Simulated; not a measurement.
# Ti3AlC2: straining the crystal, biaxial strain in the a-b plane

One table from this session's results is given with a row withheld; the runs are named, their logs left out.

The COD entry's cell or inner coordinates are ideal or old and differ from later refinements, so a difference from it is no clean test against experiment.

Program: an electronic-structure code. Level of theory: DFT r2SCAN, scalar-relativistic, plane waves, PAW. These are calculated values, not measurements.

3 further runs of the same task are left out: 3 set aside as unsound or not needed.

### Starting point

It takes space group P6_3/mmc (No. 194, hexagonal). Conventional cell: a = 3.069 Å, b = 3.069 Å, c = 18.632 Å, α = 90.00°, β = 90.00°, γ = 120.00°. Around Ti (site symmetry -3m) lie 6 C at 2.19 Å. Around Ti (site symmetry 3m) lie 3 C at 2.07 Å. Around Al (site symmetry -6m2) lie 6 Ti at 2.90 Å and 6 Al at 3.07 Å. C (site symmetry 3m) is surrounded by 6 Ti at 2.07 to 2.19 Å.

Coordinates:

```xyz
12
Lattice="3.0691 0.0000 0.0000 -1.5345 2.6579 0.0000 0.0000 0.0000 18.6317" Properties=species:S:1:pos:R:3 pbc="T T T"
Ti    0.0000    0.0000    0.0000
Ti    0.0000    0.0000    9.3158
Ti    0.0000    1.7719    2.3680
Ti    1.5345    0.8860   11.6839
Ti    0.0000    1.7719    6.9478
Ti    1.5345    0.8860   16.2637
Al    0.0000    0.0000    4.6579
Al    0.0000    0.0000   13.9738
C     0.0000    1.7719   10.6093
C     1.5345    0.8860    1.2935
C     0.0000    1.7719   17.3382
C     1.5345    0.8860    8.0224
```

It is the result of an earlier relaxation at this level (volume 12.67 Å³/atom; gap on the mesh: none (metal)).

The unstrained cell comes from an earlier run at this level (12 atoms, E(σ→0) -17124.4050 eV, gap none (metal)).

Set-up of the first run:

Input file input.yaml:

```yaml
crystal:
  lattice:
    - [3.0383803423, 0.0, 0.0]
    - [-1.5191901712, 2.6313145628, 0.0]
    - [0.0, 0.0, 18.7434796219]
  atoms:
    - { symbol: Ti, position: [0.0, 0.0, 0.0] }
    - { symbol: Ti, position: [0.0, 0.0, 0.5] }
    - { symbol: Ti, position: [0.3333333333, 0.6666666667, 0.1270962958] }
    - { symbol: Ti, position: [0.6666666667, 0.3333333333, 0.6270962958] }
    - { symbol: Ti, position: [0.3333333333, 0.6666666667, 0.3729037042] }
    - { symbol: Ti, position: [0.6666666667, 0.3333333333, 0.8729037042] }
    - { symbol: Al, position: [0.0, 0.0, 0.25] }
    - { symbol: Al, position: [0.0, 0.0, 0.75] }
    - { symbol: C, position: [0.3333333333, 0.6666666667, 0.5694243537] }
    - { symbol: C, position: [0.6666666667, 0.3333333333, 0.0694243537] }
    - { symbol: C, position: [0.3333333333, 0.6666666667, 0.9305756463] }
    - { symbol: C, position: [0.6666666667, 0.3333333333, 0.4305756463] }
basis:
  ecutwfc: 500
kpoints:
  mp_grid: { grid: [12, 12, 2] }
hamiltonian:
  xc: r2scan
scf:
  occupations: { method: gaussian, width: 0.1 }
output:
  forces: true
  stress: true
  eigenvalues: true
relax:
  adjacent_minimum: "off"
  f_tol: 0.008
  max_steps: 40
  cell: { stress_tol: 0.015, fix: [a, b, gamma] }
```

Launch:

```bash
dft run input.yaml --threads 2 --pin off --max-ram 5120MiB --backend cpu --events-out ev --progress --plain --runs-dir out
```

Steps of the session up to this table: At -1.0 %; The cell strained by +1.0 %; At -2.0 %; At +2.0 %.

One of the session's tables, all rows but one given; the rest of the session is left out.

It belongs to the step «Energy and stress against strain (a metal throughout)». Lengths are those of the vectors of the cell that was run; stresses in GPa:

```
strain (%)  ΔE (meV/atom)  a (Å)  b (Å)   c (Å)
      -2.0           14.1  3.008  3.008  18.798
      -1.0              ?      ?      ?       ?
      +0.0            0.0  3.069  3.069  18.632
      +1.0            3.3  3.100  3.100  18.550
      +2.0           13.0  3.130  3.130  18.469
```

Q: Estimate the row for strain (%) = -1.0 from the others.

Worked estimate for «ΔE (meV/atom)». A straight line through the neighbours (-2.0, 14.1) and (0.0, 0.0) gives 14.1 + (0.0 − 14.1) × (-1.0 + 2.0) / (0.0 + 2.0) = 7.0; a parabola fitted to 3 rows on both sides gives 3.6.

As computed: ΔE (meV/atom): 3.5; a (Å): 3.038; b (Å): 3.038; c (Å): 18.714. In «ΔE (meV/atom)» the line misses by +3.5 and the parabola by +0.1.

ΔE is over the unstrained cell. Stress in GPa, positive in compression, on the Cartesian axes of the input. 

Wall time of the runs with 12 atoms in the input: r2SCAN single point, 18 s; r2SCAN cell relaxation (5 runs), 79 s to 1.9 min each. They ran on 2 threads of Arm Neoverse V2 or virtual AMD Turin (Zen 5). The times give a sense of scale, and aren't a controlled comparison. The hosts were shared, and the program was a development build.
